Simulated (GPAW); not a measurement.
Write an ASE script for GPAW 26.7.0 that does the following.

```
Task                : single point
Functional          : PBE
Potentials or basis : GPAW PAW data sets (gpaw-data 1.2.1)
Cutoff              : 600 eV
Basis               : pw
k mesh              : 6 × 6 × 5
Occupations         : fermi-dirac, width 0.05 eV
Spin                : no spin polarisation
Maxiter             : 120
Convergence         : default
```

The structure of PbO (Litharge) lies in PbO.cif:

```cif
data_PbO
_cell_length_a 3.99000000
_cell_length_b 3.99000000
_cell_length_c 5.01000000
_cell_angle_alpha 90.00000000
_cell_angle_beta 90.00000000
_cell_angle_gamma 90.00000000
_space_group_name_H-M_alt 'P4/nmm'
_space_group_name_Hall 'P 4ab 2ab -1ab'
_space_group_IT_number 129
loop_
_space_group_symop_operation_xyz
'x,y,z'
'-y+1/2,x+1/2,z'
'-x,-y,z'
'y+1/2,-x+1/2,z'
'x+1/2,-y+1/2,-z'
'-y,-x,-z'
'-x+1/2,y+1/2,-z'
'y,x,-z'
'-x+1/2,-y+1/2,-z'
'y,-x,-z'
'x+1/2,y+1/2,-z'
'-y,x,-z'
'-x,y,z'
'y+1/2,x+1/2,z'
'x,-y,z'
'-y+1/2,-x+1/2,z'
loop_
_atom_site_label
_atom_site_type_symbol
_atom_site_symmetry_multiplicity
_atom_site_Wyckoff_symbol
_atom_site_fract_x
_atom_site_fract_y
_atom_site_fract_z
_atom_site_occupancy
Pb1 Pb 2 c 0.5000000000 0.0000000000 0.7600000000 1
O1 O 2 a 0.5000000000 0.5000000000 0.0000000000 1
```

These files were run (other wordings do the same):

run.py

```python
from ase.dft.bandgap import bandgap
from ase.io import read, write
from ase.units import GPa
from gpaw import GPAW, PW

atoms = read('PbO.cif')

calc = GPAW(mode=PW(600),
            xc='PBE',
            kpts={'size': (6, 6, 5), 'gamma': True},
            occupations={'name': 'fermi-dirac', 'width': 0.05},
            nbands=33,
            maxiter=120,
            txt='gpaw.txt')
atoms.calc = calc
energy = atoms.get_potential_energy()
forces = atoms.get_forces()
stress = atoms.get_stress()
calc.write('gs.gpw')
write('result.traj', atoms)
print(f'Energy: {energy:.6f} eV')
print('Forces (eV/A):')
print(forces.round(4))
print('Stress (GPa):', (stress / GPa).round(3))
print('Fermi level:', round(calc.get_fermi_level(), 4), 'eV')
print(f'Gap: {bandgap(calc)[0]:.4f} eV, direct: {bandgap(calc, direct=True)[0]:.4f} eV')
```

Potentials or basis: GPAW PAW data sets (gpaw-data 1.2.1), pw.

Command:

```bash
$ OMP_NUM_THREADS=1 python run.py
```

Results of the run:

The pressure is 0.0 GPa. The largest force is 0.081 eV/Å and the band gap on the k mesh is 1.13 eV, indirect (least direct gap 2.14 eV).

Caveat: the cutoff is short for stress and forces, so pressures can be off by a GPa or more; spin-orbit coupling is left out, which as a rule narrows the gap of such compounds by several tenths of an eV; an odd mesh through Γ misses points on the zone boundary, where band edges often lie.

Wall time 59 s on 1 thread of Arm Neoverse V1 (shared host), peak memory 0.21 GiB.
